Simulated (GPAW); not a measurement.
# CuO (Cccm) in GPAW: notebook, part 2 of 2

GPAW 26.7.0.

## Step 5: Single point, LDA+U

Input file run.py:

```python
from ase import Atoms
from ase.dft.bandgap import bandgap
from ase.io import write
from ase.units import GPa
from gpaw import GPAW, PW

atoms = Atoms(['Cu', 'Cu', 'O', 'O'],
              cell=[[1.990968, -2.15355, 0.0],
                    [1.990968, 2.15355, 0.0],
                    [0.0, 0.0, 5.155928]],
              scaled_positions=[[0.5, 0.0, 0.0],
                                [0.0, 0.5, 0.5],
                                [0.5, 0.5, 0.25],
                                [0.5, 0.5, 0.75]],
              pbc=True)

calc = GPAW(mode=PW(800),
            xc='LDA',
            kpts={'size': (9, 9, 5), 'gamma': True},
            occupations={'name': 'fermi-dirac', 'width': 0.05},
            setups={'Cu': ':d,8.0'},
            nbands=33,
            convergence={'density': 1e-05, 'energy': 1e-05},
            maxiter=150,
            txt='gpaw.txt')
atoms.calc = calc
energy = atoms.get_potential_energy()
forces = atoms.get_forces()
stress = atoms.get_stress()
calc.write('gs.gpw')
write('result.traj', atoms)
print(f'Energy: {energy:.6f} eV')
print('Forces (eV/A):')
print(forces.round(4))
print('Stress (GPa):', (stress / GPa).round(3))
print('Fermi level:', round(calc.get_fermi_level(), 4), 'eV')
print(f'Gap: {bandgap(calc)[0]:.4f} eV, direct: {bandgap(calc, direct=True)[0]:.4f} eV')
```

Potentials or basis: the program's PAW data sets (release 1.2.1) made for this functional, pw.

Started as:

```sh
$ OMP_NUM_THREADS=1 python run.py
```

gpaw.txt:

```text
__  _  _
 | _ |_)|_||  |
 |__||  | ||/\| - 26.7.0

Input parameters:
  mode=PW(ecut=800.0),
  convergence={'density': 1e-05, 'energy': 1e-05},
  kpts=MonkhorstPack(size=(9, 9, 5), gamma=True),
  maxiter=150,
  nbands=33,
  occupations=Occupations(name='fermi-dirac', width=0.05),
  setups={'Cu': ':d,8.0'},
  xc=XC(name='LDA')

Diagonalizing LCAO Hamiltonian
Converting LCAO to pw mode

         CO

          O

       Cu

Atoms  # Å, Bohr magnetons
|   | symbol |        x |         y |        z |    initial magnetic moments |
|---|--------|----------|-----------|----------|-----------------------------|
| 0 |     Cu | 0.995484 | -1.076775 | 0.000000 | ( 0.0000,  0.0000,  0.0000) |
| 1 |     Cu | 0.995484 |  1.076775 | 2.577964 | ( 0.0000,  0.0000,  0.0000) |
| 2 |      O | 1.990968 |  0.000000 | 1.288982 | ( 0.0000,  0.0000,  0.0000) |
| 3 |      O | 1.990968 |  0.000000 | 3.866946 | ( 0.0000,  0.0000,  0.0000) |

Unit cell  # Å
| periodic |        x |         y |        z |  lengths |    angles |
|----------|----------|-----------|----------|----------|-----------|
|      yes | 1.990968 | -2.153550 | 0.000000 | 2.932871 | 90.000000 |
|      yes | 1.990968 |  2.153550 | 0.000000 | 2.932871 | 90.000000 |
|      yes | 0.000000 |  0.000000 | 5.155928 | 5.155928 | 94.492917 |

Number of symmetries: 4
Symmetry operations  # r_c * U_cc + t_c -> r_c
|   | kind |            matrix            |
|---|------|------------------------------|
| 0 |  E   |  1, 0, 0,  0, 1, 0,  0, 0, 1 |
| 1 |  σ   |  1, 0, 0,  0, 1, 0,  0, 0,-1 |
| 2 |  C2  | -1, 0, 0,  0,-1, 0,  0, 0, 1 |
| 3 |  i   | -1, 0, 0,  0,-1, 0,  0, 0,-1 |

BZ-sampling:
  Number of BZ points: 405
  Number of IBZ points: 123

  Monkhorst-Pack size: [9, 9, 5]
  Monkhorst-Pack shift: [0, 0, 0]

K-points  # in reciprocal-cell coordinates
|     |                                coordinates |     weight |
|-----|--------------------------------------------|------------|
|   0 | (  0.00000000,   0.00000000,   0.00000000) | 0.00246914 |
|   1 | (  0.00000000,   0.00000000,   0.20000000) | 0.00493827 |
|   2 | (  0.00000000,   0.00000000,   0.40000000) | 0.00493827 |
|   3 | (  0.00000000,   0.11111111,   0.00000000) | 0.00493827 |
|   4 | (  0.00000000,   0.11111111,   0.20000000) | 0.00987654 |
|   5 | (  0.00000000,   0.11111111,   0.40000000) | 0.00987654 |
|   6 | (  0.00000000,   0.22222222,   0.00000000) | 0.00493827 |
|   7 | (  0.00000000,   0.22222222,   0.20000000) | 0.00987654 |
|   8 | (  0.00000000,   0.22222222,   0.40000000) | 0.00987654 |
|   9 | (  0.00000000,   0.33333333,   0.00000000) | 0.00493827 |
| ... |                                            |            |
| 122 | (  0.44444444,   0.44444444,   0.40000000) | 0.00987654 |

Plane wave coefficients: 2289
Cutoff: 800.0 eV

Spin-components: 1 (collinear spins)
Bands:           33
Projectors:      22
Spin-degeneracy: 2
[... 62 lines left out ...]
    |   2p |  4.000 |      -9.195 |    0.598 |
    |    s |        |       3.459 |    0.688 |
    |    p |        |      18.016 |    0.598 |
    |    d |        |       0.000 |    0.619 |

    Using partial waves for O as LCAO basis

Reference energy: -93958.010232  # eV

eigensolver:
  PPCG
  Converge bands: occupied
  niter=2

density mixing:
  MSR1-Mixer
  Pratt-step length: 0.05
  Maximum mixing coefficient: 0.75
  Old densities: 10
  SVD Regularization: 0.005
  Good broyden scale: 1.0
  Trust region scale: 1.0
  Backstep threshold: 4.0
  History deletion threshold: 6.0
  Fourier metric: weight=20.0, sigma=0.015

occupation numbers:
  Fermi-Dirac:
    width: 0.0500  # eV

poisson solver:
  ecut: 6400.0  # eV

xc functional:
  name: None

convergence criteria:
- Maximum integral of absolute [dens]ity change: 1e-05 electrons / valence electron
- Maximum [total energy] change in last 3 cyles: 1e-05 eV / valence electron
- Maximum integral of absolute [eigenst]ate change: 4e-08 eV^2 / valence electron
maximum number of iterations: 150

SCF iterations
|iter     | |      energy | eigst |  dens |
|---------|-|-------------|-------|-------|
|iter:   1| |  -24.074112 | +0.05 |       |
|iter:   2| |  -23.372583 | -2.11 | -1.05 |
|iter:   3| |  -22.302095 | -1.69 | -1.13 |
|iter:   4| |  -22.315645 | -3.29 | -1.64 |
|iter:   5| |  -22.339110 | -3.23 | -1.82 |
|iter:   6| |  -22.347892 | -3.98 | -2.30 |
|iter:   7| |  -22.347602 | -4.98 | -2.84 |
|iter:   8| |  -22.348347 | -5.13 | -3.07 |
|iter:   9| |  -22.348477 | -5.51 | -3.49 |
|iter:  10| |  -22.348479c| -7.29 | -4.24 |
|iter:  11| |  -22.348480c| -7.81c| -4.58 |
|iter:  12| |  -22.348480c| -8.97c| -5.63c|

Converged in 12 steps
Energy contributions relative to reference atoms: (reference = -93958.010232)

Energy contributions:
  Kinetic:          44.116901
  Coulomb:         -44.097307
  Zero:              0.421435
  External:          0.000000
  Xc:              -22.779980
  Entropy:          -0.019056
  Spinorbit:         0.000000
  ----------------------------
  Free energy:     -22.358008
  Extrapolated:    -22.348480

dipole moment: (-8.468182, -0.000000, -10.964852)  # |e|*Ang

Fermi level: 4.505
Eigenvalues  # (at kpt = [0.000, 0.000, 0.000])
| band index |      eig [eV] | occ [0-2] |
|------------|---------------|-----------|
|          0 |       -14.504 |     2.000 |
|        ... |               |           |
|          8 |         0.230 |     2.000 |
|          9 |         0.297 |     2.000 |
|         10 |         0.398 |     2.000 |
|         11 |         0.499 |     2.000 |
|         12 |         1.307 |     2.000 |
|         13 |         1.598 |     2.000 |
[... 8 lines left out ...]
|         22 |        19.767 |     0.000 |
|         23 |        19.901 |     0.000 |
|        ... |               |           |
|         32 |        30.270 |     0.000 |

No gap
No difference between direct/indirect transitions

Forces  # eV/Ang
|       x |       y |        z |
|---------|---------|----------|
| 0.00000 | 0.00000 |  0.00000 |  # Cu   0
| 0.00000 | 0.00000 |  0.00000 |  # Cu   1
| 0.00000 | 0.00000 | -0.00004 |  # O    2
| 0.00000 | 0.00000 |  0.00004 |  # O    3

Stress tensor  # eV/Ang^3
|         x |         y |        z |
|-----------|-----------|----------|
|  0.061883 | -0.000000 | 0.000000 |
| -0.000000 |  0.067976 | 0.000000 |
|  0.000000 |  0.000000 | 0.081951 |

# Writing to gs.gpw (mode='')
```

stdout:

```text
Energy: -22.348480 eV
Forces (eV/A):
[[ 0.  0.  0.]
 [ 0.  0.  0.]
 [ 0.  0. -0.]
 [ 0.  0.  0.]]
Stress (GPa): [ 9.915 10.891 13.13   0.     0.    -0.   ]
Fermi level: 4.5046 eV
Gap: 0.0000 eV, direct: 0.0000 eV
```

Results:

* Free energy: -22.3580 eV
* Pressure: -11.3 GPa
* Band gap on the k mesh: none (metal or under the smearing width)

Caveat: with this Cu data set, volumes or pressures lay over 1.5 % or 2 GPa off other programs in two to four cells of ten; the run has no spin polarisation; U without spin polarisation on a metal has little footing.

## Step 6: Single point, LDA+U

Input file run.py:

```python
import spglib
from ase import Atoms
from ase.dft.bandgap import bandgap
from ase.io import read, write
from ase.units import GPa
from gpaw import GPAW, PW

atoms = read('CuO.cif')
cell, positions, numbers = spglib.find_primitive(
    (atoms.cell[:], atoms.get_scaled_positions(), atoms.numbers), symprec=1e-4)
atoms = Atoms(numbers, cell=cell, scaled_positions=positions, pbc=True)

calc = GPAW(mode=PW(650),
            xc='LDA',
            kpts={'size': (7, 7, 4), 'gamma': True},
            occupations={'name': 'fermi-dirac', 'width': 0.05},
            setups={'Cu': ':d,6.0'},
            nbands=33,
            maxiter=120,
            txt='gpaw.txt')
atoms.calc = calc
energy = atoms.get_potential_energy()
forces = atoms.get_forces()
stress = atoms.get_stress()
calc.write('gs.gpw')
write('result.traj', atoms)
print(f'Energy: {energy:.6f} eV')
print('Forces (eV/A):')
print(forces.round(4))
print('Stress (GPa):', (stress / GPa).round(3))
print('Fermi level:', round(calc.get_fermi_level(), 4), 'eV')
print(f'Gap: {bandgap(calc)[0]:.4f} eV, direct: {bandgap(calc, direct=True)[0]:.4f} eV')
```

Input file CuO.cif:

```cif
data_CuO
_cell_length_a 3.98193600
_cell_length_b 4.30710000
_cell_length_c 5.15592800
_cell_angle_alpha 90.00000000
_cell_angle_beta 90.00000000
_cell_angle_gamma 90.00000000
_space_group_name_H-M_alt 'Cccm'
_space_group_name_Hall '-C 2 2c'
_space_group_IT_number 66
loop_
_space_group_symop_operation_xyz
'x,y,z'
'-x,-y,-z'
'-x,-y,z'
'x,y,-z'
'x,-y,-z+1/2'
'-x,y,z+1/2'
'-x,y,-z+1/2'
'x,-y,z+1/2'
'x+1/2,y+1/2,z'
'-x+1/2,-y+1/2,-z'
'-x+1/2,-y+1/2,z'
'x+1/2,y+1/2,-z'
'x+1/2,-y+1/2,-z+1/2'
'-x+1/2,y+1/2,z+1/2'
'-x+1/2,y+1/2,-z+1/2'
'x+1/2,-y+1/2,z+1/2'
loop_
_atom_site_label
_atom_site_type_symbol
_atom_site_symmetry_multiplicity
_atom_site_Wyckoff_symbol
_atom_site_fract_x
_atom_site_fract_y
_atom_site_fract_z
_atom_site_occupancy
Cu1 Cu 4 e 0.2500000000 0.7500000000 0.5000000000 1
O1 O 4 b 0.5000000000 0.0000000000 0.7500000000 1
```

Potentials or basis: the program's PAW data sets (release 1.2.1) made for this functional, pw.

Started as:

```sh
$ OMP_NUM_THREADS=1 python run.py
```

gpaw.txt:

```text
__  _  _
 | _ |_)|_||  |
 |__||  | ||/\| - 26.7.0

Input parameters:
  mode=PW(ecut=650.0),
  kpts=MonkhorstPack(size=(7, 7, 4), gamma=True),
  maxiter=120,
  nbands=33,
  occupations=Occupations(name='fermi-dirac', width=0.05),
  setups={'Cu': ':d,6.0'},
  xc=XC(name='LDA')

Diagonalizing LCAO Hamiltonian
Converting LCAO to pw mode

          O

       Cu
          O
         Cu

Atoms  # Å, Bohr magnetons
|   | symbol |        x |         y |        z |    initial magnetic moments |
|---|--------|----------|-----------|----------|-----------------------------|
| 0 |     Cu | 0.995484 | -1.076775 | 2.577964 | ( 0.0000,  0.0000,  0.0000) |
| 1 |     Cu | 0.995484 |  1.076775 | 0.000000 | ( 0.0000,  0.0000,  0.0000) |
| 2 |      O | 1.990968 |  0.000000 | 3.866946 | ( 0.0000,  0.0000,  0.0000) |
| 3 |      O | 1.990968 |  0.000000 | 1.288982 | ( 0.0000,  0.0000,  0.0000) |

Unit cell  # Å
| periodic |        x |         y |        z |  lengths |    angles |
|----------|----------|-----------|----------|----------|-----------|
|      yes | 1.990968 | -2.153550 | 0.000000 | 2.932871 | 90.000000 |
|      yes | 1.990968 |  2.153550 | 0.000000 | 2.932871 | 90.000000 |
|      yes | 0.000000 |  0.000000 | 5.155928 | 5.155928 | 94.492917 |

Number of symmetries: 4
Symmetry operations  # r_c * U_cc + t_c -> r_c
|   | kind |            matrix            |
|---|------|------------------------------|
| 0 |  E   |  1, 0, 0,  0, 1, 0,  0, 0, 1 |
| 1 |  σ   |  1, 0, 0,  0, 1, 0,  0, 0,-1 |
| 2 |  C2  | -1, 0, 0,  0,-1, 0,  0, 0, 1 |
| 3 |  i   | -1, 0, 0,  0,-1, 0,  0, 0,-1 |

BZ-sampling:
  Number of BZ points: 196
  Number of IBZ points: 75

  Monkhorst-Pack size: [7, 7, 4]
  Monkhorst-Pack shift: [0.0, 0.0, 0.125]

K-points  # in reciprocal-cell coordinates
|     |                                coordinates |     weight |
|-----|--------------------------------------------|------------|
|   0 | (  0.00000000,   0.00000000,   0.00000000) | 0.00510204 |
|   1 | (  0.00000000,   0.00000000,   0.25000000) | 0.01020408 |
|   2 | (  0.00000000,   0.00000000,   0.50000000) | 0.00510204 |
|   3 | (  0.00000000,   0.14285714,   0.00000000) | 0.01020408 |
|   4 | (  0.00000000,   0.14285714,   0.25000000) | 0.02040816 |
|   5 | (  0.00000000,   0.14285714,   0.50000000) | 0.01020408 |
|   6 | (  0.00000000,   0.28571429,   0.00000000) | 0.01020408 |
|   7 | (  0.00000000,   0.28571429,   0.25000000) | 0.02040816 |
|   8 | (  0.00000000,   0.28571429,   0.50000000) | 0.01020408 |
|   9 | (  0.00000000,   0.42857143,   0.00000000) | 0.01020408 |
| ... |                                            |            |
|  74 | (  0.42857143,   0.42857143,   0.50000000) | 0.01020408 |

Plane wave coefficients: 1680
Cutoff: 650.0 eV

Spin-components: 1 (collinear spins)
Bands:           33
Projectors:      22
Spin-degeneracy: 2
Datatype:        complex128

Parallelization:
  kpt:    1
  domain: 1
  band:   1

Density:
  Valence electrons: 34.0
  Components: 1
  Grid points: [18 18 32]
  Charge: 0.0  # |e|

Potential:
  Grid points: [18 18 32]

species:
  Cu:
    name:    Copper
    Z:       29.0
    valence: 11
    core:    18
    charge:  0.0  # [|e|]
    Hubbard: {U: 6.0,  # eV
              l: 2,
              scale: True}
    compensation charges:
      type: gauss
      rc: 0.33  # [Å]
      lmax: 2
    cutoffs:
      filter: 2.06  # [Å]
      core: 2.43  # [Å]
    projectors
    | kind |    occ | energy [eV] | rcut [Å] |
    |------|--------|-------------|----------|
    |   4s |  1.000 |      -4.857 |    1.164 |
    |   4p |  0.000 |      -0.783 |    1.164 |
    |   3d | 10.000 |      -5.324 |    1.058 |
    |    s |        |      22.354 |    1.164 |
    |    p |        |      26.429 |    1.164 |
    |    d |        |      21.887 |    1.058 |

    Using partial waves for Cu as LCAO basis

  O:
    name:    Oxygen
    Z:       8.0
    valence: 6
    core:    2
    charge:  0.0  # [|e|]
    compensation charges:
      type: gauss
      rc: 0.21  # [Å]
      lmax: 2
    cutoffs:
      filter: 1.17  # [Å]
      core: 0.83  # [Å]
    projectors
    | kind |    occ | energy [eV] | rcut [Å] |
    |------|--------|-------------|----------|
    |   2s |  2.000 |     -23.752 |    0.688 |
    |   2p |  4.000 |      -9.195 |    0.598 |
    |    s |        |       3.459 |    0.688 |
    |    p |        |      18.016 |    0.598 |
    |    d |        |       0.000 |    0.619 |

    Using partial waves for O as LCAO basis

Reference energy: -93958.010232  # eV

eigensolver:
  PPCG
  Converge bands: occupied
  niter=2

density mixing:
  MSR1-Mixer
  Pratt-step length: 0.05
  Maximum mixing coefficient: 0.75
  Old densities: 10
  SVD Regularization: 0.005
  Good broyden scale: 1.0
  Trust region scale: 1.0
  Backstep threshold: 4.0
  History deletion threshold: 6.0
  Fourier metric: weight=20.0, sigma=0.015

occupation numbers:
  Fermi-Dirac:
    width: 0.0500  # eV

poisson solver:
  ecut: 5200.0  # eV

xc functional:
  name: None

convergence criteria:
- Maximum [total energy] change in last 3 cyles: 0.0005 eV / valence electron
- Maximum integral of absolute [dens]ity change: 0.0001 electrons / valence electron
- Maximum integral of absolute [eigenst]ate change: 4e-08 eV^2 / valence electron
maximum number of iterations: 120

SCF iterations
|iter     | |      energy | eigst |  dens |
|---------|-|-------------|-------|-------|
|iter:   1| |  -24.804305 | -0.09 |       |
|iter:   2| |  -23.797012 | -2.12 | -1.01 |
|iter:   3| |  -22.347739 | -1.59 | -1.09 |
|iter:   4| |  -22.342587 | -3.24 | -1.63 |
|iter:   5| |  -22.351732c| -3.37 | -1.80 |
|iter:   6| |  -22.365604 | -3.62 | -2.31 |
|iter:   7| |  -22.354922c| -4.03 | -2.25 |
|iter:   8| |  -22.355213c| -5.95 | -3.04 |
|iter:   9| |  -22.355480c| -5.31 | -3.20 |
|iter:  10| |  -22.355480c| -7.33 | -4.33c|
|iter:  11| |  -22.355481c| -8.04c| -4.64c|

Converged in 11 steps
Energy contributions relative to reference atoms: (reference = -93958.010232)

Energy contributions:
  Kinetic:          31.786075
  Coulomb:         -33.506433
  Zero:              0.297843
  External:          0.000000
  Xc:              -20.926638
  Entropy:          -0.012653
  Spinorbit:         0.000000
  ----------------------------
  Free energy:     -22.361807
  Extrapolated:    -22.355481

dipole moment: (-8.525367, -0.000001, -11.038896)  # |e|*Ang

Fermi level: 4.713
Eigenvalues  # (at kpt = [0.000, 0.000, 0.000])
| band index |      eig [eV] | occ [0-2] |
|------------|---------------|-----------|
|          0 |       -14.444 |     2.000 |
|        ... |               |           |
|          8 |         0.920 |     2.000 |
|          9 |         0.990 |     2.000 |
|         10 |         1.013 |     2.000 |
|         11 |         1.102 |     2.000 |
|         12 |         1.657 |     2.000 |
|         13 |         1.674 |     2.000 |
[... 8 lines left out ...]
|         22 |        19.704 |     0.000 |
|         23 |        19.831 |     0.000 |
|        ... |               |           |
|         32 |        28.884 |     0.000 |

No gap
No difference between direct/indirect transitions

Forces  # eV/Ang
|       x |       y |        z |
|---------|---------|----------|
| 0.00000 | 0.00000 |  0.00000 |  # Cu   0
| 0.00000 | 0.00000 |  0.00000 |  # Cu   1
| 0.00000 | 0.00000 |  0.00002 |  # O    2
| 0.00000 | 0.00000 | -0.00002 |  # O    3

Stress tensor  # eV/Ang^3
|         x |         y |        z |
|-----------|-----------|----------|
|  0.073635 | -0.000001 | 0.000000 |
| -0.000001 |  0.080849 | 0.000000 |
|  0.000000 |  0.000000 | 0.093457 |

# Writing to gs.gpw (mode='')
```

stdout:

```text
Energy: -22.355481 eV
Forces (eV/A):
[[ 0.  0.  0.]
 [ 0.  0.  0.]
 [ 0.  0.  0.]
 [ 0.  0. -0.]]
Stress (GPa): [11.798 12.953 14.974  0.     0.    -0.   ]
Fermi level: 4.713 eV
Gap: 0.0000 eV, direct: 0.0000 eV
```

What came out:

- Free energy: -22.3618 eV
- Pressure: -13.2 GPa
- Band gap on the k mesh: none (metal or under the smearing width)

Caveat: with this Cu data set, volumes or pressures lay over 1.5 % or 2 GPa off other programs in two to four cells of ten; the cutoff is short for stress and forces, so pressures can be off by a GPa or more; the run has no spin polarisation; U without spin polarisation on a metal has little footing.

## Step 7: For comparison

An earlier run on the cell as given: functional PBEsol; potentials or basis PAW data sets generated in the run's folder for this functional; cutoff 800 eV; basis pw; k mesh 9 × 9 × 5; occupations fermi-dirac, width 0.05 eV; no spin polarisation.

* Pressure: -3.7 GPa
* Band gap on the k mesh: none (metal or under the smearing width)

## Step 8: Overview

```tsv
level	potentials or basis	U	k mesh	cutoff (eV)	maxiter	convergence	gap on the mesh (eV)	pressure (GPa)
LDA+U	the program's PAW data sets (release 1.2.1) made for this functional, pw	Cu d U = 4 eV	9 × 9 × 5	800	150	-	none	-11.1
LDA+U	the program's PAW data sets (release 1.2.1) made for this functional, pw	Cu d U = 5 eV	9 × 9 × 5	800	150	-	none	-11.2
LDA+U	the program's PAW data sets (release 1.2.1) made for this functional, pw	Cu d U = 6 eV	9 × 9 × 5	800	150	-	none	-11.2
LDA+U	the program's PAW data sets (release 1.2.1) made for this functional, pw	Cu d U = 8 eV	9 × 9 × 5	800	150	-	none	-11.3
LDA+U	the program's PAW data sets (release 1.2.1) made for this functional, pw	Cu d U = 6 eV	7 × 7 × 4	650	120	default	none	-13.2
PBEsol	PAW data sets generated in the run's folder for this functional, pw	-	9 × 9 × 5	800	150	-	none	-3.7
```

Alike in all rows: task single point; no spin polarisation; cell as given; smearing fermi-dirac 0.05 eV.

Caveats: with this Cu data set, volumes or pressures lay over 1.5 % or 2 GPa off other programs in two to four cells of ten; the run has no spin polarisation; U without spin polarisation on a metal has little footing (some runs); the cutoff is short for stress and forces, so pressures can be off by a GPa or more (some runs); semilocal functionals often make such compounds metallic where correlation or magnetic order opens a gap, which also shifts bond lengths (some runs).

Total energies depend on the potentials used, so only differences within one code and one set of settings carry meaning.
